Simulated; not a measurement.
**LDA, PBE, PBEsol and r²SCAN on SrCd**

```yaml
crystal:
  lattice:
    - [4.03563, 0.00000, 0.00000]
    - [0.00000, 4.03563, 0.00000]
    - [0.00000, 0.00000, 4.03563]
  atoms:
    - { symbol: Sr, position: [0.50000, 0.50000, 0.50000] }
    - { symbol: Cd, position: [0.00000, 0.00000, 0.00000] }
```

Atom numbers follow the list: Sr1, Cd2.

The cell is the one relaxed in the Materials Project (mp-30496), not relaxed further here; entries there can be hypothetical.

One fixed cell is solved with several functionals by LAPW (all electrons), scalar-relativistically. A positive pressure means that the functional wants a larger cell.

Numerical set-up: a Γ-centred 9×9×9 k mesh, Fermi–Dirac smearing of 0.05 eV, basis error target 0.5 meV/atom, no spin polarisation.

One of the runs gave P (GPa) = 0.09, lowest level at Γ above −25 eV, from the valence-band top or, without a gap, the Fermi level (eV) = -18.53. Which setting was it?
A. PBEsol
B. LDA
C. r²SCAN
D. PBE

C. The full set:
```csv
setting,P (GPa),"lowest level at Γ above −25 eV, from the valence-band top or, without a gap, the Fermi level (eV)"
r²SCAN,0.09,-18.53
LDA,-2.68,-17.71
PBEsol,-1.14,-17.70
PBE,0.64,-17.80
```

Time and hardware: 4 timed runs behind this (inputs of 2 atoms) needed 6.3 to 19 s of wall time each, on one thread (processor not recorded). The program was a development build.
